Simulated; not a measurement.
# Tb2SbO2 (I4/mmm): reference runs

Reference runs on Tb2SbO2: the cell as given.

All numbers are computed with an electronic-structure code; they aren't measurements. Logs are shortened: lines on timing, memory, paths and dates and some standing lists are left out, and cuts for length are marked.

### Step 1. The crystal as given

The structure is tetragonal, space group I4/mmm (No. 139). The conventional cell has a = 3.850 Å, b = 3.850 Å, c = 13.328 Å, α = 90.00°, β = 90.00°, γ = 90.00°. Around Tb (site symmetry 4mm) lie 4 O at 2.23 Å. Sb (site symmetry 4/mmm) has 8 Tb at 3.50 Å and 8 O at 3.85 Å and 4 Sb at 3.85 Å as nearest neighbours. O (site symmetry -4m2) is surrounded by 4 Tb at 2.23 Å.

The cell comes from a database or a generator and needn't be the stable form of this composition.

### Step 2. Single point, PBE, collinear spin, ferromagnetic start

Input file input.yaml:

```yaml
crystal:
  lattice:
    - [-1.92480754, 1.92480754, 6.66397696]
    - [1.92480754, -1.92480754, 6.66397696]
    - [1.92480754, 1.92480754, -6.66397696]
  atoms:
    - { symbol: Tb, position: [0.665562, 0.665562, 0.0], spin: 6.0 }
    - { symbol: Tb, position: [0.334438, 0.334438, 0.0], spin: 6.0 }
    - { symbol: Sb, position: [0.0, 0.0, 0.0] }
    - { symbol: O, position: [0.25, 0.75, 0.5] }
    - { symbol: O, position: [0.75, 0.25, 0.5] }
hamiltonian:
  xc: pbe
  pseudopotentials: { kind: paw }
magnetization:
  spin_polarized: true
kpoints:
  mp_grid: { grid: [10, 10, 10] }
scf:
  occupations: { method: fermi_dirac, width: 0.05 }
output:
  forces: true
  stress: true
  eigenvalues: true
  write_density: true
  write_potential: true
  elf: true
  volumetric_format: npy
```

Potentials or basis: built-in PAW.

The run is started by

```bash
$ dft run input.yaml --threads 2 --pin off --max-ram 5120MiB --backend cpu --events-out ev --progress --plain --runs-dir out
```

The log of the run:

```text
Warning: where this run starts from atoms, the 4f shell of Tb (site 0, from 0) starts with a moment of 5.55 μB, by Hund's first rule and in the place of the 6.00 μB that the deck gives it, the electrons of either spin spread evenly over its orbitals. The first iterations hold it so, then one of them chooses the order of the orbitals in the run's own bands; that SCF has its whole band count from the start. From atoms the spins of two such shells start parallel, and a state with them opposed can lie lower; the other sense is tried behind the close alone, where the run goes by scf.lower_state_search: standard or full and nothing bars that. To start from spheres of the given moment, with no order chosen, type scf.initial_density.shell_occupations: []
Warning: where this run starts from atoms, the 4f shell of Tb (site 1, from 0) starts with a moment of 5.55 μB, by Hund's first rule and in the place of the 6.00 μB that the deck gives it, the electrons of either spin spread evenly over its orbitals. The first iterations hold it so, then one of them chooses the order of the orbitals in the run's own bands; that SCF has its whole band count from the start. From atoms the spins of two such shells start parallel, and a state with them opposed can lie lower; the other sense is tried behind the close alone, where the run goes by scf.lower_state_search: standard or full and nothing bars that. To start from spheres of the given moment, with no order chosen, type scf.initial_density.shell_occupations: []
Warning: RAYON_NUM_THREADS=2 ignored (pool sized by the plan → 2); use --threads N
basis.fft_grid_basis auto: the FFT boxes are laid along the combinations [[1, -1, 0], [0, 1, 0], [1, 0, 1]] of the cell's own vectors, 5.444, 7.198 and 3.850 Å long. The dense box has 40×50×27 points. Along the cell's own vectors, as sized, it would have 50×50×50, 2.31 times as many. Of the 16 symmetry operations that the crystal satisfies within crystal.symmetry.tolerance (time reversal apart; of a slab, those that keep its plane) the dense box along the cell's own vectors carries 16, and the one as laid loses 14 of those. basis.fft_grid_basis: typed keeps the cell's own vectors: state it where this run's energies or levels are differenced outside the engine with another run's, or held beside a run that keeps those vectors. Those combinations have planes normal to reciprocal vector 3, as the cell's own vectors have. Each planar average written beside output.write_density, output.write_potential has a row for each plane of the box: 27. The volumetric files lie along those combinations, not along the cell's own vectors: a cube or XSF file states them, and fields.json those of NumPy files.
Engine: dft, aarch64-unknown-linux-gnu
Pseudopotentials: kind: paw
Pseudopotential: Tb, paw, valence charge 19, recommended cutoff 420 eV (normal), Tb.paw
Pseudopotential: Sb, paw, valence charge 15, recommended cutoff 420 eV (normal), Sb.paw
Pseudopotential: O, paw, valence charge 6, recommended cutoff 420 eV (normal), O.paw
Functional definition: PBE
  parameter kappa = 0.804
  parameter beta = 0.06672455060314922
  exchange = pbe_x(kappa = kappa, mu = beta*pi^2/3)
  correlation = pbe_c(beta = beta)
Crystal: 5 atoms, lattice volume = 98.757 Å³
Basis set: ecut = 420 eV, 1955 PW (Γ), FFT grids on a1−a2, a2, a1+a3, exchange–correlation on 80×100×54 points (8 copies of the dense FFT grid, shifted against one another)
Bands: 47, of which v1, the nominal top of the filled ones, is band 33 counted from 1 (32 counted from 0)
Symmetry: 16 space group operations
Space group: I4/mmm (ITA 139), of the structure as read, at distance tolerance 4.6e-5 Å
Magnetic group: BNS 139.531 (UNI 1191), of the structure as read, at distance tolerance 4.6e-5 Å
k-points: 102 of 1000
Non-local potential: Tb, projectors of the file, l = 0: 3, l = 1: 2, l = 2: 2, l = 3: 3
Non-local potential: Sb, projectors of the file, l = 0: 2, l = 1: 2, l = 2: 2, l = 3: 2
[... 56 lines left out ...]
Fermi energy:    12.175221 eV
--- Per-component energies (eV) ---
  E_band       = -146.104807
  E_kinetic    = 1272.102683
  E_local      = -8269.728788  (includes V_loc(G=0)·N_el)
  E_nonlocal   = 1775.367461
  E_hartree    = 3449.993012
  E_xc         = -669.995170
  E_vxc        = -701.761186  (∫ρ·V_xc dr)
  E_paw        = -18317.188053  (= ΣΔE_a)
  E_vpaw       = -1122.069595  (= ΣTr[D̂ρ^β])
  E_aug_tail   = 0.004868  (compensation charges beyond the density's cutoff)
  E_ewald      = -6755.454012
  E_smearing   = -0.079306  (= −TS)
  E_closure    = 0.000000  (closes the sum)
  Σ components = -27514.977304   (vs F -27514.977304, Δ=0.00e0)
--- Forces (eV/Å), atoms counted from 1 ---
  atom   1  Tb    -0.00000000     0.00000000    -0.45738560
  atom   2  Tb     0.00000000     0.00000000     0.45738560
  atom   3  Sb    -0.00000000     0.00000000    -0.00000000
  atom   4  O      0.00000000     0.00000000    -0.00000000
  atom   5  O     -0.00000000     0.00000000     0.00000000
  max |Σ_I F_I| component: 6.07e-18 eV/Å
--- Stress (GPa, compression-positive) ---
        2.755224      -0.000000       0.000000
       -0.000000       2.755224       0.000000
        0.000000      -0.000000       1.076417
  P = ⅓ Tr σ = 2.1956 GPa (21.956 kbar)
--- Band table (eV; the first three rows and the last of 204) ---
  k-point 0 ↑: bands = ["-33.9200", "-33.8547", "-16.1867", "-16.1819", "-16.0968", "-16.0968", "-16.0623", "-11.3840", "-10.6366", "-10.6366", "-10.3725", "-10.3725", "-10.3549", "-6.3994", "-5.9414", "2.7886", "5.9884", "6.6580", "6.6580", "6.8631", "7.3747", "7.3747", "7.7593", "7.7593", "7.8117", "7.8117", "7.8938", "7.9048", "7.9193", "7.9470", "7.9470", "7.9523", "8.5795", "8.6763", "9.2824", "9.2824", "10.9805", "12.9556", "12.9556", "14.2980", "15.4352", "15.4689", "15.8606", "15.9645", "16.5619", "17.2117", "17.8149"]
  k-point 1 ↑: bands = ["-33.9148", "-33.8557", "-16.1843", "-16.1828", "-16.0973", "-16.0972", "-16.0614", "-11.4030", "-10.7587", "-10.6559", "-10.4064", "-10.3881", "-10.3437", "-6.2530", "-5.8554", "2.8958", "6.1289", "6.6787", "6.7416", "6.8603", "7.3408", "7.4122", "7.7520", "7.7573", "7.8068", "7.8177", "7.8796", "7.9011", "7.9185", "7.9586", "7.9970", "8.0137", "8.5347", "8.6841", "9.1042", "9.3175", "11.0008", "12.1230", "12.3784", "14.7075", "15.6000", "15.7646", "15.7869", "16.1999", "16.8859", "17.2549", "17.6659"]
  k-point 2 ↑: bands = ["-33.9012", "-33.8583", "-16.1852", "-16.1781", "-16.0984", "-16.0982", "-16.0591", "-11.4611", "-11.0444", "-10.6813", "-10.4751", "-10.4285", "-10.3388", "-5.9067", "-5.6452", "3.2091", "6.3668", "6.8362", "6.9037", "6.9495", "7.1996", "7.4602", "7.7395", "7.7669", "7.7931", "7.8240", "7.8694", "7.8798", "7.9083", "8.0566", "8.1346", "8.2029", "8.3180", "8.6997", "8.8573", "9.3954", "10.9328", "11.0340", "11.3716", "14.7634", "15.5760", "15.6006", "15.9883", "16.7522", "16.9185", "17.4706", "17.8385"]
  k-point 101 ↓: bands = ["-31.3512", "-31.2674", "-16.1928", "-16.1881", "-16.0952", "-16.0952", "-16.0583", "-10.0455", "-8.8423", "-8.8423", "-8.5684", "-8.5031", "-8.5031", "-6.3217", "-5.2865", "2.7236", "6.7114", "6.9869", "6.9869", "7.1602", "8.8096", "8.8096", "9.6415", "11.9034", "12.0538", "12.1861", "12.1861", "12.2532", "12.4490", "12.4911", "12.4911", "12.6433", "12.6908", "12.7442", "12.7442", "12.9560", "12.9560", "13.1861", "13.1861", "14.7170", "15.6352", "16.1242", "17.0470", "17.8578", "17.8786", "18.2574", "18.2574"]
```

v_z.tsv:

```text
# z_ang	v_es[eV]	v_tot_up[eV]	v_tot_dn[eV]
# format = dft-planar-average/11
# xc	pbe
# density_cutoff_ev	1680
# datasets	Tb=:simpson_from_first_knot:soft	Sb=:simpson_from_first_knot:soft	O=:simpson_from_first_knot:soft
# lattice	-1.924807540	1.924807540	6.663976960
# lattice	1.924807540	-1.924807540	6.663976960
# lattice	1.924807540	1.924807540	-6.663976960
# sites	5
# site	65	0.000000000	0.000000000	8.870579667
# site	65	0.000000000	0.000000000	4.457374253
# site	51	0.000000000	0.000000000	0.000000000
# site	8	1.924807540	-0.000000000	3.331988480
# site	8	-0.000000000	1.924807540	3.331988480
0.000000	1.106321e0	-1.038328e1	-1.027276e1
0.266611	1.256817e0	-1.017688e1	-1.006298e1
0.533222	1.707532e0	-9.604529e0	-9.477836e0
0.799833	2.444292e0	-8.716317e0	-8.569848e0
1.066444	3.441887e0	-7.509655e0	-7.348828e0
1.333055	4.656251e0	-6.037829e0	-5.876568e0
[... 19 lines left out ...]
6.665275	1.707532e0	-9.604529e0	-9.477836e0
6.931886	1.256817e0	-1.017688e1	-1.006298e1
```

Wall time 3.2 min (2 threads of Arm Neoverse V1, shared host); peak memory 1.1 GiB.

What came out:

| Quantity | Value |
| --- | --- |
| Free energy | -27514.9773 eV |
| Pressure | 2.2 GPa |
| Band gap on the k mesh | none (metal or under the smearing width) |
| Net moment | 11.95 μB per cell |
| Absolute moment | 12.01 μB per cell |
| Site moments | Tb +5.79; Sb -0.01; O +0.04 μB |

Caveat: the magnetic or orbital state may not be the lowest; spin-orbit coupling is left out, which moves the levels of the heavy elements; without U or exact exchange the f levels are misplaced, which can close gaps and shift moments and volumes. The state reached can hang on the start; a lower one may exist.
